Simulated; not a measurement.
## MgS (Niningerite): the effect of functional

MgS (Niningerite):

```
CELL_PARAMETERS angstrom
0.00000 2.61888 2.61888
2.61888 0.00000 2.61888
2.61888 2.61888 0.00000
ATOMIC_POSITIONS crystal
S 0.50000 0.50000 0.50000
Mg 0.00000 0.00000 0.00000
```

The cell isn't the ideal one: volume scaled by 1.02.

Alike in all runs:

```yaml
Program: an electronic-structure code
Task: single point
Potentials_or_basis: all-electron LAPW, scalar-relativistic
Basis_error_allowed: 0.001 eV/atom
k_mesh: 9 × 9 × 9
Occupations: fermi-dirac, width 0.05 eV
Spin: no spin polarisation
```

| functional | cutoff | gap on the mesh (eV) | pressure (GPa) |
| --- | --- | --- | --- |
| LDA | 182 eV (chosen from the basis error) | 2.65 | -4.6 |
| PBEsol | 181 eV (chosen from the basis error) | ? | ? |
| r2SCAN | 181 eV (chosen from the basis error) | 3.55 | -1.6 |

**Question.** What does the run with functional PBEsol give?

**Answer.** gap on the mesh 2.79 eV; pressure -2.4 GPa.

Caveats: an odd mesh through Γ misses points on the zone boundary, where band edges often lie.

Wall-clock times with 2 atoms in the input: LDA single point, 1.2 s; PBEsol single point, 1.2 s; r2SCAN single point, 1.7 s. They ran on one thread of AMD EPYC 9B45 (Zen 5). The times give a sense of scale, and aren't a controlled comparison. The hosts were shared with other jobs. The program was a development build.
